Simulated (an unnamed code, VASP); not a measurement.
## Ni3Ge: VASP beside the unnamed code

```
CELL_PARAMETERS angstrom
3.55371 0.00000 0.00000
0.00000 3.55371 0.00000
0.00000 0.00000 3.55371
ATOMIC_POSITIONS crystal
Ge 0.00000 0.00000 0.00000
Ni 0.50000 0.50000 0.00000
Ni 0.00000 0.50000 0.50000
Ni 0.50000 0.00000 0.50000
```

Change from the starting cell: volume scaled by 1.02.

Alike in both runs: task single point; functional PBE; k mesh 8 × 8 × 8; occupations fermi-dirac, width 0.05 eV; collinear spin, ferromagnetic start.

```csv
,VASP,unnamed code
version,VASP 6.6.1,unnamed code
potentials or method,"VASP PAW PBE potentials, release 64 (Ge_d, Ni)",unnamed-code PAW
plane-wave cutoff (eV),520,420
valence electrons in the cell,44,68
```

|  | VASP | unnamed code | unnamed code less VASP |
| --- | --- | --- | --- |
| gap on the k mesh at the Fermi level (eV) | none | none | - |
| pressure (GPa) | 4.3 | 4.1 | -0.18 |
| net moment per atom (μB) | 0.00 | 0.00 | 0.000 |

A gap of «none» marks a metal or a gap that the smearing closes. With one functional, cell and mesh, what is left measures potentials, basis and numerics. The two sets of potentials don't hold the same shells in valence.

Caveats: the starting moments weren't kept (unnamed code).

Time and hardware:

- unnamed code: 10 s of wall time on 2 threads of an Arm Neoverse N1, started by `dft run input.yaml --threads 2 --pin off --max-ram 5120MiB --backend cpu --events-out ev --progress --plain --runs-dir out`.

Each time is that of a single run on a shared host, so it is rough. A run may also have computed things that aren't shown. The unnamed code was a development build. These times show the scale of the cost.
